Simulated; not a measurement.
Cell and atoms are relaxed with the symmetry kept. Start:

```
CELL_PARAMETERS angstrom
0.00000 4.06186 4.06186
4.06186 0.00000 4.06186
4.06186 4.06186 0.00000
ATOMIC_POSITIONS crystal
K 0.25000 0.25000 0.25000
K 0.75000 0.75000 0.75000
Na 0.50000 0.50000 0.50000
Al 0.00000 0.00000 0.00000
H 0.21886 0.78114 0.21886
H 0.21886 0.78114 0.78114
H 0.78114 0.21886 0.78114
H 0.78114 0.21886 0.21886
H 0.78114 0.78114 0.21886
H 0.21886 0.21886 0.78114
```

The calculation used DFT LDA, scalar-relativistic, plane waves, PAW.

Plane waves to 420 eV, a k mesh through Γ of 6×6×6 on the computed 10-atom cell and Gaussian smearing (0.02 eV); no spin polarisation.

Problem. What does it relax to?

Solution. The volume falls by 1.28 Å³/atom to 12.12 Å³/atom, and the energy falls by 12.1 meV/atom. Final structure:
```
K Na Al H
1.0
     0.00000    3.92787    3.92787
     3.92787    0.00000    3.92787
     3.92787    3.92787    0.00000
K Na Al H
2 1 1 6
Direct
  0.25000 0.25000 0.25000
  0.75000 0.75000 0.75000
  0.50000 0.50000 0.50000
  0.00000 0.00000 0.00000
  0.22329 0.77671 0.22329
  0.22329 0.77671 0.77671
  0.77671 0.22329 0.77671
  0.77671 0.22329 0.22329
  0.77671 0.77671 0.22329
  0.22329 0.22329 0.77671
```

Cost: 1 run of about 0.4 core-minutes, on Arm Neoverse V1 (shared hosts).